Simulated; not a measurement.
MgBr2 (P-3m1), a sublattice moved along a line

Level of theory: DFT PBEsol, scalar-relativistic, plane waves, PAW. Cutoff 420 eV, Γ-centred 6×6×4 k-points, Gaussian smearing of 0.05 eV. No spin polarisation. Energies are free energies at this smearing, counted from the undisturbed cell; pressure is positive in compression.

The starting cell (as given, not relaxed at this level; it stands at -0.9 GPa):

```
Mg Br
1.0
     3.81000    0.00000    0.00000
    -1.90500    3.29956    0.00000
     0.00000    0.00000    6.26000
Mg Br
1 2
Direct
  0.00000 0.00000 0.00000
  0.33333 0.66667 0.25000
  0.66667 0.33333 0.75000
```

The cell holds layers and no dispersion correction was added, so their binding is poorly described.

Every Mg atom is moved by x along the Cartesian unit vector (0.000, 0.000, 1.000); the cell and all other atoms stay fixed.

| x (Å) | ΔE (meV/cell) | force along x on the moved atoms (eV/Å) | gap on the mesh (eV) |
| --- | --- | --- | --- |
| -0.3000 | 295.4 | 1.93 | 3.20 |
| -0.1500 | 74.9 | 0.99 | 3.79 |
| 0.0000 | 0.0 | 0.00 | 4.12 |
| 0.0375 | 4.7 | -0.25 | 4.11 |
| 0.0750 | 18.8 | -0.50 | 4.04 |
| 0.1125 | 42.2 | -0.75 | 3.92 |
| 0.1875 | 116.7 | -1.24 | 3.65 |
| 0.2250 | 167.5 | -1.47 | 3.50 |
| 0.2625 | 227.2 | -1.71 | 3.35 |

By symmetry 0.3000 repeats -0.3000, -0.2250 repeats 0.2250, 0.1500 repeats -0.1500, -0.0750 repeats 0.0750 in energy, with the opposite slope along the path.

Timing: 9 of the runs behind this (PBEsol single point; inputs of 3 atoms) took 2.7 to 3.9 s of wall time each (median 2.8 s), on one thread of Arm Neoverse V1. Launch command: `dft run input.yaml --threads 1 --pin off --max-ram 2560MiB --backend cpu --events-out ev --progress --plain --runs-dir out`. The hosts were shared, so the times are rough. The program was a development build.
